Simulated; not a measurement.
## BaSb$_{2}$O$_{6}$: settings compared

Launch command:

```bash
dft run input.yaml --threads 1 --pin off --max-ram 2560MiB --backend cpu --events-out ev --progress --plain --runs-dir out
```

input.yaml:

```yaml
crystal:
  lattice:
    - [2.661868, 4.610487, 0.0]
    - [-2.661868, 4.610487, 0.0]
    - [0.0, 0.0, 5.782069]
  atoms:
    - { symbol: Ba, position: [0.0, 0.0, 0.0] }
    - { symbol: Sb, position: [0.33333, 0.33334, 0.5] }
    - { symbol: Sb, position: [0.66667, 0.66666, 0.5] }
    - { symbol: O, position: [0.3875, 0.6125, 0.3159] }
    - { symbol: O, position: [0.0, 0.3875, 0.3159] }
    - { symbol: O, position: [0.6125, 0.0, 0.3159] }
    - { symbol: O, position: [0.0, 0.6125, 0.6841] }
    - { symbol: O, position: [0.6125, 0.3875, 0.6841] }
    - { symbol: O, position: [0.3875, 0.0, 0.6841] }
  symmetry: { tolerance: 0.0003 }
kpoints:
  mp_grid: { grid: [4, 4, 3], shift: [0, 0, 0] }
magnetization:
  spin_polarized: false
scf:
  occupations: { method: fermi_dirac }
hamiltonian:
  pseudopotentials: { kind: paw }
  xc: pbe
basis:
  ecutwfc: 420
output:
  forces: true
  stress: true
  eigenvalues: true
  write_density: true
  write_potential: true
  elf: true
  volumetric_format: npy
```

Origin of the cell: a database entry, scaled a little.

The smearing width isn't typed, so it takes its default of 0.1 eV.

Output of this run (shortened):

```
SCF iter   1: F=—  HF=-22324.562600 eV  Δρ=1.22e-3  dr2=6.48e-4  defer=6
SCF iter   2: F=—  HF=-22324.565328 eV  Δρ=6.07e-4  dr2=1.14e-4  defer=7
SCF iter   3: F=—  HF=-22324.566117 eV  Δρ=2.33e-4  dr2=1.99e-5  defer=7
SCF iter   4: F=—  HF=-22324.566374 eV  Δρ=3.27e-5  dr2=1.25e-6  defer=7
SCF iter   5: F=—  HF=-22324.566377 eV  Δρ=1.98e-5  dr2=4.00e-7  defer=7
SCF iter   6: F=-22324.566377 eV  HF=-22324.566377 eV  Δρ=4.94e-6  dr2=4.37e-8
SCF 1 converged in 6 iterations: F = -22324.566377 eV  dr2 = 4.37e-8
SCF converged after 6 iterations
Free energy (F): -22324.566377 eV
Harris-Foulkes:  -22324.566377 eV  (|F-HF|=5.10e-8)
Internal energy: -22324.566377 eV  (E = F + TS)
E sigma→0 (E₀):  -22324.566377 eV
Entropy (-TS):   -0.000000 eV (-0.000 meV/atom)
Fermi energy:    8.125614 eV
--- Per-component energies (eV) ---
  E_band       = -470.762093
  E_kinetic    = 1652.360145
  E_local      = -7631.874021  (includes V_loc(G=0)·N_el)
  E_nonlocal   = 1091.135630
  E_hartree    = 3295.701226
  E_xc         = -890.942362
  E_vxc        = -898.114638  (∫ρ·V_xc dr)
  E_paw        = -15347.516289  (= ΣΔE_a)
  E_vpaw       = -1275.695211  (= ΣTr[D̂ρ^β])
  E_aug_tail   = 0.014756  (compensation charges beyond the density's cutoff)
  E_ewald      = -4493.445462
  E_smearing   = -0.000000  (= −TS)
  Σ components = -22324.566377   (vs F -22324.566377, Δ=0.00e0)
--- Forces (eV/Å), atoms counted from 1 ---
  atom   1  Ba    -0.000000     0.000000     0.000000
  atom   2  Sb    -0.000000    -0.000000    -0.000000
  atom   3  Sb     0.000000     0.000000     0.000000
  atom   4  O     -0.888111     0.000000    -1.852748
  atom   5  O      0.444055    -0.769126    -1.852748
  atom   6  O      0.444055     0.769126    -1.852748
  atom   7  O     -0.444055     0.769126     1.852748
  atom   8  O      0.888111    -0.000000     1.852748
  atom   9  O     -0.444055    -0.769126     1.852748
  max |Σ_I F_I| component: 4.44e-16 eV/Å
--- Stress (GPa, compression-positive) ---
        9.267992      -0.000000       0.000000
       -0.000000       9.267992      -0.000000
        0.000000      -0.000000      12.521463
  P = ⅓ Tr σ = 10.3525 GPa (103.525 kbar)
```

The same input was run again with these changes:

1. `scf.mixing.algorithm` default → msr1; `scf.mixing.beta` default → 0.3; `scf.mixing.ndim` default → 2
2. `scf.occupations.method` fermi_dirac → methfessel_paxton; `scf.occupations.width` default → 0.15
3. `scf.initial_density.chi_scale` default → 0.3; `scf.mixing.algorithm` default → anderson; `scf.mixing.beta` default → 0.1
4. `basis.ecutwfc` 420 → "51.4 Ry"; `scf.eigensolver.kind` default → davidson

```csv
run,end,SCF iterations,P (GPa),max force component (eV/Å),moment (μB),ΔE(σ→0) (meV/atom)
base,converged,6,10.35,1.853,–,0
1,converged,6,10.35,1.853,–,0.00
2,converged,6,10.35,1.853,–,0.00
3,converged,24,10.35,1.853,–,0.00
4,converged,6,10.35,1.853,–,-5.13
```

Energies are compared only where functional, datasets, charge and starting cell are the same.

Caveats of the base run: no spin-orbit coupling, though heavy elements are present.

The base run took 4.4 s on 1 thread of Arm Neoverse V2, on a shared host, peak memory 0.4 GiB, from the program's own first density.
